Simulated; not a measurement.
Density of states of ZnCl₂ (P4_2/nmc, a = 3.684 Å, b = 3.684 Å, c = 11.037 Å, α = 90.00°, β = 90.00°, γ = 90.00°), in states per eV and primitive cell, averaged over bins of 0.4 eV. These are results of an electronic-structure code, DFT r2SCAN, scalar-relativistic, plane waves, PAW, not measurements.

Plane waves to 500 eV, a k mesh through Γ of 6×6×2 on the computed 6-atom cell and Gaussian smearing (0.02 eV); no spin polarisation.

The cell is relaxed at this level. The states (both spins) are summed by tetrahedra on a 9×9×3 mesh at the self-consistent density. Energies are bin centres; the table starts no lower than −8 eV and ends at 6 eV, or lower where the solved bands end.

The gap is 4.51 eV at this level, with the zero inside it.

| E − E_F (eV) | total | Cl 3p | Zn 3d | Zn 4s | Cl 3s |
| --- | --- | --- | --- | --- | --- |
| -7.45 | 24.20 | 3.51 | 20.26 | 0.32 | 0.05 |
| -7.05 | 25.80 | 1.04 | 24.48 | 0.06 | 0.20 |
| -6.65 | 0.00 | 0.00 | 0.00 | 0.00 | 0.00 |
| -6.25 | 4.38 | 2.68 | 0.72 | 0.81 | 0.12 |
| -5.85 | 2.66 | 1.69 | 0.37 | 0.45 | 0.12 |
| -5.45 | 2.28 | 1.53 | 0.26 | 0.34 | 0.12 |
| -5.05 | 0.90 | 0.66 | 0.07 | 0.11 | 0.05 |
| -4.65 | 6.84 | 6.16 | 0.44 | 0.04 | 0.04 |
| -4.25 | 4.27 | 3.81 | 0.31 | 0.02 | 0.02 |
| -3.85 | 6.33 | 5.60 | 0.55 | 0.02 | 0.01 |
| -3.45 | 10.36 | 9.27 | 0.90 | 0.02 | 0.01 |
| -3.05 | 10.84 | 10.03 | 0.69 | 0.02 | 0.01 |
| -2.65 | 8.70 | 8.20 | 0.45 | 0.01 | 0.01 |
| -2.25 | 2.45 | 2.31 | 0.12 | 0.00 | 0.00 |
| -1.85 | 0.00 | 0.00 | 0.00 | 0.00 | 0.00 |
| -1.45 | 0.00 | 0.00 | 0.00 | 0.00 | 0.00 |
| -1.05 | 0.00 | 0.00 | 0.00 | 0.00 | 0.00 |
| -0.65 | 0.00 | 0.00 | 0.00 | 0.00 | 0.00 |
| -0.25 | 0.00 | 0.00 | 0.00 | 0.00 | 0.00 |
| 0.15 | 0.00 | 0.00 | 0.00 | 0.00 | 0.00 |
| 0.55 | 0.00 | 0.00 | 0.00 | 0.00 | 0.00 |
| 0.95 | 0.00 | 0.00 | 0.00 | 0.00 | 0.00 |
| 1.35 | 0.00 | 0.00 | 0.00 | 0.00 | 0.00 |
| 1.75 | 0.00 | 0.00 | 0.00 | 0.00 | 0.00 |
| 2.15 | 0.00 | 0.00 | 0.00 | 0.00 | 0.00 |
| 2.55 | 0.15 | 0.03 | 0.00 | 0.10 | 0.02 |
| 2.95 | 0.39 | 0.08 | 0.00 | 0.25 | 0.04 |
| 3.35 | 1.02 | 0.22 | 0.00 | 0.63 | 0.09 |
| 3.75 | 2.50 | 0.55 | 0.00 | 1.50 | 0.16 |
| 4.15 | 2.27 | 0.54 | 0.00 | 1.36 | 0.11 |
| 4.55 | 3.69 | 0.83 | 0.00 | 1.88 | 0.08 |
| 4.95 | 1.55 | 0.14 | 0.00 | 0.27 | 0.01 |
| 5.35 | 1.79 | 0.05 | 0.00 | 0.05 | 0.00 |
| 5.75 | 3.65 | 0.08 | 0.00 | 0.06 | 0.01 |

The columns after the total are the Löwdin projections on the occupied valence shells of the potentials. The rest of the total lies in shells that are empty in the free atom, which aren't projected, and between the atoms.

The cell holds layers, and where no dispersion correction was added their binding is poorly described.

Cost: 1 run of about 2.1 core-minutes, on Arm Neoverse V1 (shared hosts).